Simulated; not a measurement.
TaAlO4 (Cmmm) from a database of computed structures at its r2SCAN geometry, run in a plane-wave code at 2 levels of theory. No spin polarisation and no zero-point or thermal motion.

The r2SCAN input:
```yaml
crystal:
  lattice:
    - [3.1898227527, -3.2479977863, 0.0]
    - [3.1898227527, 3.2479977863, 0.0]
    - [0.0, 0.0, 2.9871339744]
  atoms:
    - { symbol: Ta, position: [0.0, 0.0, 0.0] }
    - { symbol: Al, position: [0.5, 0.5, 0.5] }
    - { symbol: O, position: [0.6917307821, 0.6917307821, 0.0] }
    - { symbol: O, position: [0.7986433614, 0.2013566386, 0.5] }
    - { symbol: O, position: [0.2013566386, 0.7986433614, 0.5] }
    - { symbol: O, position: [0.3082692179, 0.3082692179, 0.0] }
kpoints:
  mp_grid: { grid: [6, 6, 8] }
  band_path:
    path:
      - [0.0, 0.0, 0.0]
      - [-0.5, 0.5, 0.0]
      - [-0.491124679, 0.508875321, 0.0]
      - [0.491124679, 0.491124679, 0.0]
      - [0.0, 0.0, 0.5]
      - [0.491124679, 0.491124679, 0.5]
      - [-0.491124679, 0.508875321, 0.5]
      - [-0.5, 0.5, 0.5]
      - [0.0, 0.5, 0.0]
    npoints: 1
hamiltonian:
  xc: r2scan
scf:
  occupations: { method: fixed }
  n_extra_bands: 5
output:
  forces: true
  stress: true
  eigenvalues: true
```

Main results, then, where recorded, the levels near the gap in eV from the Fermi energy (columns number the bands from 0), one row a point of the path (Γ, Y, C₀, Σ₀, Z, A₀, E₀, T, S):
```
Crystal: 6 atoms, lattice volume = 61.897 Å³
Symmetry: 8 space group operations
Space group: Cmmm (ITA 65)
```
```
Basis set: ecut = 500 eV, 1579 PW (Γ)
k-points: 65 of 288
SCF 1 converged in 7 iterations: F = -12767.574488 eV  dr2 = 9.10e-8
Free energy (F): -12767.574488 eV
Fermi energy:    9.065013 eV
--- Forces (eV/Å), atoms counted from 1 ---
  atom   1  Ta      0.00000      0.00000      0.00000
  atom   2  Al      0.00000      0.00000      0.00000
  atom   3  O       0.00061      0.00000      0.00000
  atom   4  O       0.00000      0.00100      0.00000
  atom   5  O       0.00000    -0.00100      0.00000
  atom   6  O     -0.00061      0.00000      0.00000
--- Stress (GPa, compression-positive) ---
        0.003026       0.000000       0.000000
        0.000000       0.032357       0.000000
        0.000000       0.000000       0.029810
  P = ⅓ Tr σ = 0.0217 GPa (0.217 kbar)
```
```tsv
band_16	band_17	band_18	band_19	band_20	band_21	band_22
-1.274	-0.548	-0.467	0.000	2.407	4.713	5.450
-1.735	-1.436	-1.266	-1.007	2.738	4.786	5.808
-1.735	-1.439	-1.261	-1.012	2.738	4.785	5.807
-1.735	-1.439	-1.261	-1.012	2.738	4.785	5.807
-2.640	-2.599	-0.986	-0.961	4.672	5.040	5.087
-1.328	-1.310	-0.954	-0.653	3.938	4.148	5.192
-1.328	-1.310	-0.954	-0.653	3.938	4.148	5.192
-1.327	-1.310	-0.950	-0.652	3.938	4.148	5.192
-2.239	-1.557	-0.888	-0.736	2.738	4.553	5.306
```

The r2SCAN gap is direct at Γ: 2.41 eV.

Task: In the first input these blocks are replaced (the band path and keys that only write files left aside):
```yaml
kpoints:
  mp_grid: { grid: [4, 4, 6] }
hamiltonian:
  xc: hse06
```
What comes out?

Result:
```
Basis set: ecut = 420 eV, 1197 PW (Γ)
k-points: 28 of 96
SCF 1 stopped early in 4 iterations: F = -12746.736114 eV  dr2 = 4.86e-5
Exchange kernel: α = 0.2500, screened, ω = 0.2079 Å⁻¹, Wigner–Seitz truncation, v(0) = 1042.6125 eV·Å³, q-mesh 4×4×6
SCF 2 stopped early in 7 iterations: F = -12747.213637 eV  dr2 = 1.78e-6
hybrid outer 1: dexx = +1.947e-2 eV, tail = 2.63e-5 eV
SCF 3 converged in 5 iterations: F = -12747.213347 eV  dr2 = 3.37e-9
hybrid outer 2: dexx = +5.335e-7 eV, tail = 1.35e-8 eV, Δε = 1.91e-3 eV, ΔF = 1.90e-2 eV/Å
SCF 4 converged in 2 iterations: F = -12747.213347 eV  dr2 = 7.58e-11
hybrid outer 3: dexx = +2.543e-10 eV, tail = 1.65e-10 eV, Δε = 5.08e-5 eV, ΔF = 1.76e-4 eV/Å
Free energy (F): -12747.213347 eV
Fermi energy:    8.308383 eV
--- Forces (eV/Å), atoms counted from 1 ---
  atom   1  Ta      0.00000      0.00000      0.00000
  atom   2  Al      0.00000      0.00000      0.00000
  atom   3  O       0.09583      0.00000      0.00000
  atom   4  O       0.00000    -0.22600      0.00000
  atom   5  O       0.00000      0.22600      0.00000
  atom   6  O     -0.09583      0.00000      0.00000
--- Stress (GPa, compression-positive) ---
       -1.461007       0.000000       0.000000
        0.000000      -0.812841       0.000000
        0.000000       0.000000      -0.934062
  P = ⅓ Tr σ = -1.0693 GPa (-10.693 kbar)
```
```tsv
band_16	band_17	band_18	band_19	band_20	band_21	band_22
-1.253	-0.536	-0.458	0.000	3.489	5.924	6.717
-1.749	-1.464	-1.343	-1.044	3.856	6.001	7.089
-1.750	-1.471	-1.335	-1.049	3.856	6.001	7.088
-1.750	-1.471	-1.335	-1.049	3.856	6.001	7.088
-2.769	-2.707	-1.022	-1.016	5.846	6.306	6.332
-1.374	-1.348	-0.986	-0.661	5.058	5.292	6.511
-1.374	-1.348	-0.986	-0.661	5.058	5.292	6.511
-1.374	-1.347	-0.982	-0.660	5.058	5.292	6.511
-2.280	-1.536	-0.929	-0.772	3.860	5.743	6.523
```
HSE06 gives a direct gap of 3.49 eV at Γ. The mean pressure at these positions is -1.1 GPa, compression counted positive. (The program warns that its thresholds are loose for a hybrid's stress.)

The hybrids run on coarser meshes, which limits their stresses and small splittings of levels.

Totals of different functionals can't be compared.

No spin-orbit coupling is included; it can move band edges with weight on the heavy atoms by tenths of an eV.

The meshes of the hybrids are coarse, so their gaps aren't converged to the digits shown.

Cost: 5 timed runs behind this (inputs of 6 atoms) needed 4.1 s to 1.8 min of wall time each (median 18 s), on 4 threads of AMD EPYC (Zen 3). Of these: r2SCAN single point, 6.7 s; r2SCAN relaxation, 30 s; HSE06 single point, 1.8 min. Launch command: `dft run input.yaml --threads 4 --pin off --max-ram 6451MiB --backend cpu --events-out ev --progress --plain --runs-dir out`. The times give a sense of scale, and aren't a controlled comparison. The hosts were shared with other jobs. The program was a development build.
